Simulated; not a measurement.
Write the native input for the program that does the following.

| Property | Result |
| --- | --- |
| Task | relaxation of cell and atoms |
| Functional | r2SCAN |
| Potentials or basis | built-in PAW |
| Cutoff | 500 eV (not typed: the program's choice for these potentials) |
| k mesh | 8 × 8 × 4 |
| Occupations | fermi-dirac, width 0.05 eV |
| Spin | no spin polarisation |
| Hubbard terms | Nb d U = 4 eV |
| Hubbard projectors | ortho-atomic (the default) |
| Double counting | fll (the default) |

NbTe2:

```xyz
3
Lattice="3.7205 0.0000 0.0000 -1.8602 3.2220 0.0000 0.0000 0.0000 7.1483" Properties=species:S:1:pos:R:3 pbc="T T T"
Te    0.0000    2.1480    1.8183
Te    1.8602    1.0740    5.3300
Nb    0.0000    0.0000    0.0000
```

Measurements of this composition are mostly on another form, of space group No. 12.

One way to write it, as run:

input.yaml

```yaml
crystal:
  lattice:
    - [3.7204640793, 0.0, 0.0]
    - [-1.8602320396, 3.2220164065, 0.0]
    - [0.0, 0.0, 7.1482664684]
  atoms:
    - { symbol: Te, position: [0.3333333333, 0.6666666667, 0.25436777] }
    - { symbol: Te, position: [0.6666666667, 0.3333333333, 0.74563223] }
    - { symbol: Nb, position: [0.0, 0.0, 0.0] }
hamiltonian:
  xc: r2scan
  pseudopotentials: { kind: paw }
  hubbard: { sites: [{ species: Nb, l: d, u_eff: 4.0 }] }
kpoints:
  mp_grid: { grid: [8, 8, 4] }
scf:
  occupations: { method: fermi_dirac, width: 0.05 }
output:
  forces: true
  stress: true
  eigenvalues: true
  write_density: true
  write_potential: true
  elf: true
  volumetric_format: npy
relax:
  f_tol: 0.01
  max_steps: 40
  cell: { stress_tol: 0.05 }
```

Potentials or basis: built-in PAW.

Run with:

```bash
$ dft run input.yaml --threads 2 --pin off --max-ram 5632MiB --backend cpu --events-out ev --progress --plain --runs-dir out
```

It gave:

```yaml
Relaxed_volume: 29.47 Å³/atom
Relaxed_cell: a = 3.775 Å, b = 3.775 Å, c = 7.162 Å, α = 90.00°, β = 90.00°, γ = 120.00°
Space_group_after_relaxing_to_0.05_Å: P-3m1 (No. 164)
Energy_gained_by_relaxing: 3.3 meV/atom
Ionic_steps: 5
Pressure_after_relaxing: 0.0 GPa
Band_gap_on_the_k_mesh: none (metal or under the smearing width)
```

Caveat: the plane-wave basis is chosen anew once the cell has moved, so the energies of steps on either side of that aren't comparable; U without spin polarisation on a metal has little footing; the PAW data sets come from PBE, with cores solved anew for the run's functional, which leaves a small shift of forces and pressure; the U is typed as a test and isn't derived for this compound.

Run time: 58 s on 2 threads of Arm Neoverse V1 (shared host), peak memory 0.66 GiB.
